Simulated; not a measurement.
Runs of the program on FePt3 (Isoferroplatinum). The structure is cubic, space group Pm-3m (No. 221). The conventional cell has a = 3.864 Å, b = 3.864 Å, c = 3.864 Å, α = 90.00°, β = 90.00°, γ = 90.00°. Around Pt (site symmetry 4/mmm) lie 8 Pt at 2.73 Å and 4 Fe at 2.73 Å. Around Fe (site symmetry m-3m) lie 12 Pt at 2.73 Å.

| task | level | spin | cell | k mesh | cutoff (eV) | smearing | points for each segment of the path | gap on the mesh (eV) | pressure (GPa) | moment (μB) |
| --- | --- | --- | --- | --- | --- | --- | --- | --- | --- | --- |
| band structure | r2SCAN | non-collinear, ferromagnetic start, SOC | as given | 5 × 5 × 5 | 500 | fermi-dirac 0.05 eV | 14 | none | 4.3 | 4.64 |
| relaxation of cell and atoms | BLYP | collinear, ferromagnetic start | relaxed | 7 × 7 × 7 | 420 | fermi-dirac 0.05 eV | - | none | 0.0 | 4.38 |
| single point | PBE | collinear, ferromagnetic start | as given | 7 × 7 × 7 | 420 | gaussian 0.012 eV | - | none | (a) | 4.49 |
| band structure | r2SCAN | collinear, ferromagnetic start | as given | 7 × 7 × 7 | 500 | fermi-dirac 0.05 eV | 14 | none | 5.5 | (b) |

Alike in all rows: potentials or basis built-in PAW.

Question: Estimate the missing entries.

Answer: (a) 9.7; (b) 4.86.

Caveats: the PAW data sets come from PBE, with cores solved anew for the run's functional, which leaves a small shift of forces and pressure (some runs); the magnetic or orbital state may not be the lowest (some runs); the plane-wave basis is chosen anew once the cell has moved, so the energies of steps on either side of that aren't comparable (some runs); spin-orbit coupling is left out, which moves the levels of the heavy elements (some runs).

A k mesh can miss the band edges, and rows without SOC leave out spin-orbit coupling on Pt.

A gap of «none» marks a metal or a gap under the smearing width.

Wall-clock times with 4 atoms in the input: PBE single point, 9.5 s; r2SCAN band structure, 49 s; BLYP cell relaxation, 62 s; r2SCAN band structure with spin-orbit coupling, 4.7 min. They ran on one thread of Intel Xeon at 2.3 GHz. Launch command: `dft run input.yaml --threads 1 --pin off --max-ram 3584MiB --backend cpu --events-out ev --progress --plain --runs-dir out`. The times give a sense of scale, and aren't a controlled comparison. The hosts were shared, so the times are rough. The program was a development build.
